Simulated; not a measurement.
TiAu: one input, then a changed one

Structure from Materials Project entry mp-11259 (possibly hypothetical), not relaxed further. The listed cell was then made from it by scaling, straining or moving an atom.

First run: DFT, PBEsol, PAW with the program's default frozen-core files, scalar-relativistic.

Command: `dft run input.yaml --threads 1 --pin off --max-ram 3072MiB --backend cpu --events-out ev --progress --plain --runs-dir out` The run took 11 s on 1 thread of Arm Neoverse V1, with other jobs on the host, peak memory 0.45 GiB.

```yaml
crystal:
  lattice:
    - [3.3060439397, 0.0, 0.0]
    - [0.0, 3.3060439397, 0.0]
    - [0.0, 0.0, 3.3060439397]
  atoms:
    - { symbol: Ti, position: [0.5, 0.5, 0.5], spin: 1.0 }
    - { symbol: Au, position: [0.0, 0.0, 0.0] }
magnetization:
  spin_polarized: true
kpoints:
  mp_grid: { grid: [10, 10, 10] }
scf:
  occupations: { method: fermi_dirac, width: 0.03 }
hamiltonian:
  xc: pbesol
  pseudopotentials: { kind: paw }
output:
  forces: true
  stress: true
  eigenvalues: true
  efg: { contact_densities: true }
  write_density: true
  write_potential: true
  elf: true
  volumetric_format: npy
```

Result: converged; pressure -9.35 GPa; moment 1.06 μB; 12 SCF iterations.

No spin–orbit coupling, which matters for the heavy atoms here.

A second input differs as follows:

```diff
@@ -13,7 +13,9 @@
 scf:
   occupations: { method: fermi_dirac, width: 0.03 }
+  max_iter: 75
 hamiltonian:
   xc: pbesol
   pseudopotentials: { kind: paw }
+  hubbard: { sites: [{ species: Au, l: d, u_eff: 20.0 }] }
 output:
   forces: true
@@ -21,7 +23,3 @@
   eigenvalues: true
   efg: { contact_densities: true }
-  write_density: true
-  write_potential: true
-  elf: true
-  volumetric_format: npy
```

Question: What is wrong with it, and what does the program do?

Answer: The fault is an enormous or negative U. The run converged; pressure 3.07 GPa; moment 1.12 μB; 17 SCF iterations. Such numbers aren't properties of the crystal. The log ends:
```
--- Band table (eV; the first three rows and the last of 112) ---
  k-point 0 ↑: bands = ["-87.9431", "-41.8170", "-39.4298", "-39.4298", "-39.4298", "-18.1061", "-18.1061", "-18.1061", "1.9191", "1.9191", "3.8406", "3.8406", "3.8406", "7.8223", "15.1895", "15.1895", "17.2413", "17.2413", "17.2413", "22.6647"]
  k-point 1 ↑: bands = ["-87.9431", "-41.8165", "-39.4323", "-39.4297", "-39.4297", "-18.1182", "-18.1085", "-18.1085", "1.9305", "2.0145", "3.7735", "3.7735", "3.8466", "7.9934", "15.1407", "15.2288", "17.0644", "17.0644", "17.2156", "21.7717"]
  k-point 2 ↑: bands = ["-87.9437", "-41.8153", "-39.4383", "-39.4293", "-39.4293", "-18.1496", "-18.1147", "-18.1147", "1.9606", "2.2770", "3.6048", "3.6048", "3.8622", "8.5138", "15.0129", "15.2642", "16.6805", "16.6805", "17.1483", "20.0691"]
  k-point 55 ↓: bands = ["-87.9263", "-40.9894", "-39.4324", "-39.4324", "-39.4324", "-17.4720", "-17.4720", "-17.4720", "2.2957", "2.2957", "2.2957", "4.5445", "4.5445", "14.5216", "14.5216", "14.5216", "18.5535", "18.5535", "18.8998", "23.5711"]
Occupation matrices written to <dir>
```
